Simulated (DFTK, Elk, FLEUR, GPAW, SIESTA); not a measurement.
## Fitting the LDA energy curve of Al

Symmetry: Fm-3m, No. 225, cubic system. Conventional cell: a = 4.050 Å, b = 4.050 Å, c = 4.050 Å, α = 90.00°, β = 90.00°, γ = 90.00°. Al (site symmetry m-3m) is surrounded by 12 Al at 2.86 Å.

The cell was scaled at fixed shape and fractions and run with SIESTA, files PseudoDojo sr-lda-0.4.1-standard, DZP (energy shift 0.003 Ry); LDA, k mesh 11 × 11 × 11 on the cell of 1 atom, fermi-dirac occupations of 0.05 eV, no spin polarisation, no spin-orbit coupling. Energies are those that the program minimises, any entropy of the smearing included. For a metal such a mesh isn't converged to the digits shown.

```csv
V (Å³/atom),energy over the lowest row (meV/atom)
15.6066,0.89
15.9386,0.00
16.2707,2.87
16.6027,?
16.9348,18.15
17.2668,29.84
17.5989,43.75
```

**Question.** Fit the third-order Birch-Murnaghan form, give V0, B0 and B′, and predict the energy left open.

**Answer.** With y = (V0/V)^(2/3), E = E0 + (9 V0 B0/16) [(y - 1)³ B′ + (y - 1)² (6 - 4y)]. Least squares through the rows shown give V0 = 15.8459 Å³/atom, E0 = -0.15 meV, B0 = 89.72 GPa (1 eV/Å³ = 160.218 GPa) and B′ = 5.08, with a largest miss of 0.01 meV. At V = 16.6027 the form with these constants gives 9.06 meV; the run gave 9.05 meV an atom. Other set-ups at this level, from all their volumes (Å³/atom, GPa): DFTK, PseudoDojo SR LDA 0.4.1 stringent (LDA): V0 15.774, B0 85.17; Elk, all-electron APW+lo, large basis: V0 15.830, B0 85.21; FLEUR, all-electron, FLAPW: V0 15.817, B0 85.38; GPAW, the program's PAW data sets (release 1.2.1) made for this functional: V0 15.863, B0 85.72. Measured volume: 16.6 Å³/atom at 298.15 K (COD entry, doi:10.1063/1.1698520), so the fit lies -4.5 % from it. Measured modulus: 76.9 GPa (pmc:3831299, doi:10.1107/S0021889813023728), so the fit lies +16.7 % from it. The runs are for a static lattice.

Wall-clock times, where recorded: LDA equation of state in GPAW, 36 s on one thread, on Arm Neoverse V1 or Intel Xeon Platinum 8259CL (Skylake/Cascade Lake). The hosts were shared, so the times are rough.
